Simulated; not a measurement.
**LaN: equation of state with r2SCAN**

LaN:

```
La N
1.0
     4.45848    0.00000    0.00000
     0.00000    4.45848    0.00000
     0.00000    0.00000    3.75611
La N
2 2
Direct
  0.00000 0.50000 0.73851
  0.50000 0.00000 0.26149
  0.00000 0.00000 0.00000
  0.50000 0.50000 0.00000
```

The cell comes from a database or a generator and needn't be the stable form of this composition.

```yaml
Program: an electronic-structure code
Task: equation of state
Functional: r2SCAN
Potentials_or_basis: built-in PAW
Cutoff: 500 eV
Density_cutoff: 2000 eV
k_mesh: 6 × 6 × 7
Occupations: fermi-dirac, width 0.05 eV
Spin: no spin polarisation
```

- Equilibrium volume: 18.51 Å³/atom
- Bulk modulus at fixed shape and positions: 116 GPa
- Pressure derivative of the bulk modulus: 4.0

Energy against volume, from the lowest point:
```csv
volume (Å³/atom),energy (meV/atom)
17.546,19.58
17.919,6.86
18.293,0.54
18.666,0.00
19.039,4.68
19.413,14.07
19.786,27.73
```

All runs of the series together: 54 s on 2 threads of Arm Neoverse V1, with other jobs on the host.

Caveat: the magnetic or orbital state may not be the lowest; the cell was scaled at fixed shape and fractional positions, which overstates the stiffness of a crystal with free parameters, most of all of layers and chains; the PAW data sets were made with another functional, which shifts forces and pressure a little. The run has no spin-orbit coupling, so splittings on La are missing.
